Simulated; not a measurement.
Input and command of a calculation (plane waves; scalar-relativistic PAW potentials unless the input names others):

```yaml
crystal:
  lattice:
    - [4.6447273584, 2.6816345907, 3.7031237743]
    - [-4.6447273584, 2.6816345907, 3.7031237743]
    - [0.0, -5.3632691814, 3.7031237743]
  atoms:
    - { symbol: Te, position: [0.6313378351, 0.6313378351, 0.6313378351] }
    - { symbol: Te, position: [0.3686621649, 0.3686621649, 0.3686621649] }
    - { symbol: Te, position: [0.3737632554, 0.8699040688, 0.1236847378] }
    - { symbol: Te, position: [0.8699040688, 0.1236847378, 0.3737632554] }
    - { symbol: Te, position: [0.1236847378, 0.3737632554, 0.8699040688] }
    - { symbol: Te, position: [0.6262367446, 0.1300959312, 0.8763152622] }
    - { symbol: Te, position: [0.1300959312, 0.8763152622, 0.6262367446] }
    - { symbol: Te, position: [0.8763152622, 0.6262367446, 0.1300959312] }
    - { symbol: Rh, position: [0.5, 0.5, 0.0] }
    - { symbol: Rh, position: [0.5, 0.0, 0.5] }
    - { symbol: Rh, position: [0.0, 0.5, 0.5] }
basis:
  ecutwfc: 420
kpoints:
  mp_grid: { grid: [5, 5, 5] }
hamiltonian:
  xc: pbe
scf:
  occupations: { method: gaussian, width: 0.1 }
  eigensolver: { kind: davidson }
output:
  forces: true
  eigenvalues: true
  stress: true
```

```bash
dft run input.yaml --threads 4 --pin off --max-ram 10240MiB --backend cpu --events-out ev --progress --plain --runs-dir out
```

Abridged log:
```
Basis set: ecut = 420 eV, 5383 PW (Γ), exchange–correlation on 90×90×90 points (8 copies of the dense FFT grid, shifted against one another)
Bands: 108, of which v1, the nominal top of the filled ones, is band 90 counted from 1 (89 counted from 0)
Symmetry: 6 space group operations
k-points: 23 of 125
SCF iter   1: F=—  HF=-75052.141692 eV  |F-HF|=—  |Δ(HF+E_count)|=         —  Δρ=4.75e-3  dr2=1.76e-2  ethr=1.77e-3  ⟨swp⟩=9.1  Hψ=10185  notcnv=0
SCF iter   2: F=—  HF=-75052.144195 eV  |F-HF|=—  |Δ(HF+E_count)|=   2.50e-3  Δρ=2.53e-3  dr2=6.93e-3  ethr=9.83e-6  ⟨swp⟩=3.9  Hψ=5774  notcnv=0  defer=20
SCF iter   3: F=—  HF=-75052.144268 eV  |F-HF|=—  |Δ(HF+E_count)|=   7.27e-5  Δρ=2.91e-4  dr2=5.59e-4  ethr=3.27e-7  ⟨swp⟩=2.7  Hψ=9347  notcnv=0
SCF iter   4: F=—  HF=-75052.144203 eV  |F-HF|=—  |Δ(HF+E_count)|=   6.48e-5  Δρ=9.47e-5  dr2=6.31e-5  ethr=3.13e-7  ⟨swp⟩=3.0  Hψ=5013  notcnv=0
SCF iter   5: F=—  HF=-75052.144243 eV  |F-HF|=—  |Δ(HF+E_count)|=   4.05e-5  Δρ=3.73e-5  dr2=6.95e-6  ethr=3.53e-8  ⟨swp⟩=3.0  Hψ=5270  notcnv=0  defer=1
SCF iter   6: F=—  HF=-75052.144244 eV  |F-HF|=—  |Δ(HF+E_count)|=   2.70e-7  Δρ=1.42e-5  dr2=8.94e-7  ethr=3.88e-9  ⟨swp⟩=3.0  Hψ=5877  notcnv=0
SCF iter   7: F=—  HF=-75052.144244 eV  |F-HF|=—  |Δ(HF+E_count)|=   1.02e-9  Δρ=4.88e-6  dr2=1.40e-7  ethr=4.99e-10  ⟨swp⟩=3.0  Hψ=5878  notcnv=0
SCF iter   8: F=-75052.144244 eV  HF=-75052.144244 eV  |F-HF|=5.85e-9  |Δ(HF+E_count)|=   3.28e-8  Δρ=1.72e-6  dr2=1.89e-8  ethr=7.81e-11  ⟨swp⟩=3.0  Hψ=5208  notcnv=0
SCF 1 converged in 8 iterations: F = -75052.144244 eV  dr2 = 1.89e-8
  Residual-converged pass: ⟨swp⟩=3.0  Hψ=5180  notcnv=0  max |occ|·‖R‖ = 6.2e-6 eV (tolerance 6.7e-6 eV) dr2=1.81e-8  dr2_onsite=3.37e-10  max |Δocc| = 1.9e-10
SCF converged after 8 iterations
Free energy (F): -75052.144244 eV
Harris-Foulkes:  -75052.144244 eV  (|F-HF|=5.85e-9)
Internal energy: -75052.126239 eV  (E = F + TS)
E sigma→0 (E₀):  -75052.135241 eV
Entropy (-TS):   -0.018005 eV (-1.637 meV/atom)
Fermi energy:    12.573906 eV
--- Forces (eV/Å), atoms counted from 1 ---
  atom   1  Te     0.00000000     0.00000000    -0.03088525
  atom   2  Te     0.00000000     0.00000000     0.03088525
  atom   3  Te     0.00839966     0.00193861     0.00846891
  atom   4  Te    -0.00252094    -0.00824362     0.00846891
  atom   5  Te    -0.00587872     0.00630501     0.00846891
  atom   6  Te    -0.00839966    -0.00193861    -0.00846891
  atom   7  Te     0.00252094     0.00824362    -0.00846891
  atom   8  Te     0.00587872    -0.00630501    -0.00846891
  atom   9  Rh     0.00000000     0.00000000     0.00000000
  atom  10  Rh     0.00000000     0.00000000     0.00000000
  atom  11  Rh     0.00000000     0.00000000     0.00000000
--- Stress (GPa, compression-positive) ---
        0.053394      -0.000001       0.000000
        0.000001       0.053394       0.000000
        0.000000       0.000000       0.027929
  P = ⅓ Tr σ = 0.0449 GPa (0.449 kbar)
```

Apart from outputs, empty bands and the relaxation, which only the reference makes, the input differs from a reference run on usual settings in kpoints.mp_grid.grid: [6, 6, 6] → [5, 5, 5]; scf.eigensolver.kind: not typed → "davidson". The reference, at the same geometry, ended its own course with pressure 0.00 GPa, largest force 0.001 eV/Å, no gap on the mesh. This run converged in 8 SCF iterations with an energy at zero smearing 1.26 meV/atom above the reference's, pressure 0.04 GPa, largest force 0.031 eV/Å, no gap on the mesh. Its k mesh is looser than usual, and the result moved.

Time: 23 s on 4 threads of Intel(R) Xeon(R) Platinum 8259CL CPU @ 2.50GHz (Skylake/Cascade Lake) (shared host), peak memory 1.2 GiB.